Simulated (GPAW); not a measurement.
The system is Ti.

```
Ti
1.0
     4.56737    0.00000    0.00000
    -2.28369    3.95546    0.00000
     0.00000    0.00000    2.82624
Ti
3
Direct
  0.66667 0.33333 0.50000
  0.33333 0.66667 0.50000
  0.00000 0.00000 0.00000
```

This isn't the form of Ti at room conditions, which is hcp.

* Program: GPAW 26.7.0
* Task: relaxation of cell and atoms
* Functional: PBEsol
* Dispersion: D3(BJ)
* Potentials or basis: PAW data sets generated in the run's folder for this functional
* Cutoff: 600 eV
* Basis: pw
* k mesh: 5 × 5 × 7
* Occupations: fermi-dirac, width 0.05 eV
* Spin: no spin polarisation

At the start: pressure -9.9 GPa; volume 17.02 Å³/atom.

**Question.** Where does the relaxation end?

**Answer.** Over 6 steps the energy falls by 40.0 meV/atom and the volume is 15.58 Å³/atom (-8.5 %); space group P6/mmm (No. 191, to 0.05 Å).

Step by step:
```
step  energy change (eV)  largest force (eV/Å)  pressure (GPa)  volume (Å³)
   1              0.0000                0.0000           -9.90        51.06
   2             -0.0394                0.0000           -8.44        50.30
   3             -0.1174                0.0000            0.70        46.49
   4             -0.1195                0.0000           -0.02        46.74
   5             -0.1196                0.0000           -0.05        46.75
   6             -0.1200                0.0000           -0.03        46.73
```

Final structure:
```cif
data_structure
_symmetry_space_group_name_H-M 'P 1'
_symmetry_Int_Tables_number 1
_cell_length_a 4.4232
_cell_length_b 4.4232
_cell_length_c 2.7578
_cell_angle_alpha 90.000
_cell_angle_beta 90.000
_cell_angle_gamma 120.000
_cell_volume 46.73
loop_
_atom_site_label
_atom_site_type_symbol
_atom_site_fract_x
_atom_site_fract_y
_atom_site_fract_z
_atom_site_occupancy
Ti1 Ti 0.66667 0.33333 0.50000 1
Ti2 Ti 0.33333 0.66667 0.50000 1
Ti3 Ti 0.00000 0.00000 0.00000 1
```

Caveat: the real-space grid changes only in steps as the cell moves; pairwise dispersion overbinds metals, which lowers pressure and volume.

Timing: the PBEsol+D3(BJ) cell relaxation behind this (3 atoms in its input) needed 70 s of wall time on one thread of Intel Xeon 6975P-C (Granite Rapids). The host was shared with other jobs.
